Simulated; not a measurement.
All numbers below come from DFT PBE, scalar-relativistic, plane waves, PAW. Cutoff 420 eV, Γ-centred meshes of about 0.25 Å⁻¹ or finer for metals and 0.3 Å⁻¹ for insulators (2π included), Gaussian smearing. No spin polarisation. Cell and atoms relax within the symmetry of the start, first on a coarse mesh.

One candidate of a structure search for SnO₂ was built on the sites of a database cell of V2H (C2/m), with a guessed size:

```
Sn O
1.0
     2.43494   -1.63785    0.00000
     2.43494    1.63785    0.00000
    -0.46676    0.00000    4.84747
Sn O
1 2
Direct
  0.50000 0.50000 0.00000
  0.75000 0.75000 0.75000
  0.25000 0.25000 0.25000
```

Question: What does it relax into?

Answer: It goes from C2/m at 12.9 Å³/atom to R-3m at 14.9 Å³/atom, and is of the cadmium chloride type. Conventional cell: a = 3.233 Å, c = 14.823 Å. Sn has 6 O at 2.12 Å; O has 3 Sn at 2.12 Å.

```
Sn O
1.0
     1.61673    0.93342    4.94089
    -1.61673    0.93342    4.94089
     0.00000   -1.86684    4.94089
Sn O
1 2
Direct
  0.00000 0.00000 0.00000
  0.26538 0.26538 0.26538
  0.73462 0.73462 0.73462
```

Question: Compare it with the best structure found for SnO₂ at this level.

Answer: It lies 149 meV/atom above the lowest cell, into which a measured cell (COD) also relaxes. That cell is of the rutile type. Space group P4_2/mnm (No. 136), tetragonal, a = 4.827 Å, c = 3.238 Å. Sn is surrounded by 6 O at 2.09 Å; O has 3 Sn at 2.09 Å. Counting O atoms around Sn (those within 1.25 times the shortest such distance or 1.15 times the sum of covalent radii), the guess's end and the lowest cell both have Sn 6. The lowest cell has 12.6 Å³/atom and a gap of 0.68 eV on its mesh, against a gap of 2.03 eV for the guess's end.

Weakly bound directions are ill-defined at this level, which has no dispersion term (R-3m), and this can change margins and order among such cells. Kohn–Sham gaps at this level usually fall short of measured ones. The guess's end is held by its symmetry and can be a saddle point. Forms with larger cells weren't tried and may lie lower. Some structure types and database cells were kept out of the candidates from the start, so a known form may be missing.

Timing: 4 of the runs behind this (PBE cell relaxation; inputs of 3 to 6 atoms) needed 12 s to 3.3 min of wall time each, on one thread of Arm Neoverse V1. Launch command: `dft run input.yaml --threads 1 --pin off --max-ram 2560MiB --backend cpu --events-out ev --progress --plain --runs-dir out`. The hosts were shared with other jobs. The program was a development build.
